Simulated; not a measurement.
Point defect: B interstitial in TaRu

Computed with DFT PBE, scalar-relativistic, plane waves, PAW. (420 eV cutoff, 4×4×4 k-mesh, Gaussian smearing of 0.10 eV, no spin polarisation)

Host crystal, relaxed:

```cif
data_structure
_symmetry_space_group_name_H-M 'P 1'
_symmetry_Int_Tables_number 1
_cell_length_a 3.0563
_cell_length_b 3.0563
_cell_length_c 3.4226
_cell_angle_alpha 90.000
_cell_angle_beta 90.000
_cell_angle_gamma 90.000
_cell_volume 31.97
loop_
_atom_site_label
_atom_site_type_symbol
_atom_site_fract_x
_atom_site_fract_y
_atom_site_fract_z
_atom_site_occupancy
Ta1 Ta 0.50000 0.50000 0.50000 1
Ru1 Ru 0.00000 0.00000 0.00000 1
```

Supercell of 32 atoms, rows in host cell vectors: -2 -2 0; 2 -2 0; 0 2 2. Atoms relax at the host's cell, keeping the symmetry that the supercell leaves at the site. The cell is small, so energies carry finite-size errors of tenths of an eV. The host is a metal. Atoms are taken from and returned to the elements' standard states.

Spin-orbit coupling is left out, which matters for the bands and energies of heavy elements.

Defect: B interstitial set at (0.000, 0.188, 0.500) of the host cell. In charge 0 some atom moved by up to 0.6 Å, so the relaxed defect can differ in kind from the start. Before relaxation its nearest neighbours are 2 Ta at 1.80 Å, 2 Ru at 1.80 Å.

| charge | E_f at the valence band top (eV) | moment (μB) | largest move (Å) | atoms near the site |
| --- | --- | --- | --- | --- |
| 0 | -0.34 | 0.00 | 0.57 | 2 Ru at 2.04 Å, 4 Ta at 2.18 Å |

Run times: 5 of the runs behind this took 0.82 s to 23 min of wall time each (median 5.4 s), on 1 to 8 threads of Arm Neoverse N1 or Arm Neoverse V1 (where recorded). Among them: PBE single point (32 atoms), 73 s on 4 threads; PBE relaxation (33 atoms), 23 min on 4 threads. Each time covers all that its run computed. Some machines were shared, and the program was a development build.
